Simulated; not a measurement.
## InGaP2 under changes of volume

One of the cells (23.615 Å³/atom); the others are scaled copies at fixed shape and fractional positions:

```
In Ga P
1.0
     2.02737    1.17050    6.63434
    -2.02737    1.17050    6.63434
     0.00000   -2.34101    6.63434
In Ga P
1 1 2
Direct
  0.49975 0.49975 0.49975
  0.99978 0.99978 0.99978
  0.37004 0.37004 0.37004
  0.88043 0.88043 0.88043
```

The cell comes from a database or a generator and needn't be the stable form of this composition.

* Program: an electronic-structure code
* Functional: PBEsol
* Potentials or basis: all-electron LAPW, scalar-relativistic
* Cutoff: 273 eV (chosen from the basis error)
* Basis error allowed: 0.001 eV/atom
* k mesh: 8 × 8 × 8
* Occupations: fermi-dirac, width 0.05 eV
* Spin: no spin polarisation

```csv
volume (Å³/atom),energy over the lowest point (meV/atom),pressure (GPa),gap on the mesh (eV),largest force (eV/Å)
22.198,2.95,1.9,0.81,0.141
22.671,0.00,0.2,0.70,0.104
23.143,1.69,-1.3,0.59,0.069
23.615,7.49,-2.6,0.48,0.055
24.088,16.96,-3.8,0.38,0.069
24.560,?,?,?,?
25.032,45.30,-5.7,0.18,0.093
```

What does the run at 24.560 Å³/atom give?

Energy over the lowest point 29.69 meV/atom; pressure -4.8 GPa; gap on the mesh 0.27 eV; largest force 0.082 eV/Å.

Worked out: A Birch-Murnaghan fit of order 3 (a polynomial in V^(-2/3)) to the other rows has its minimum at 22.73 Å³/atom with B0 = V·E''(V) = 74 GPa and B' = 4.6 at fixed shape and positions, which overstates the stiffness. It gives 29.68 meV/atom at 24.560 Å³/atom, against the run's 29.69, and -dE/dV = -4.8 GPa, against -4.8. A straight line through the other rows of the gap, of slope -5.25 eV per unit of ln V (its deformation potential), gives 0.28 eV, against the run's 0.27.

Energies are extrapolated to zero smearing.

Caveats: spin-orbit coupling is left out, which moves the levels of the heavy elements.

A mesh can miss the band edges.

Cost: 7 timed runs behind this (PBEsol single point; inputs of 4 atoms) took 45 to 47 s of wall time each (median 46 s), on 2 threads of Arm Neoverse V2. Launch command: `dft run input.yaml --threads 2 --pin off --max-ram 8192MiB --backend cpu --events-out ev --progress --plain --runs-dir out`. The hosts were shared with other jobs. The program was a development build.
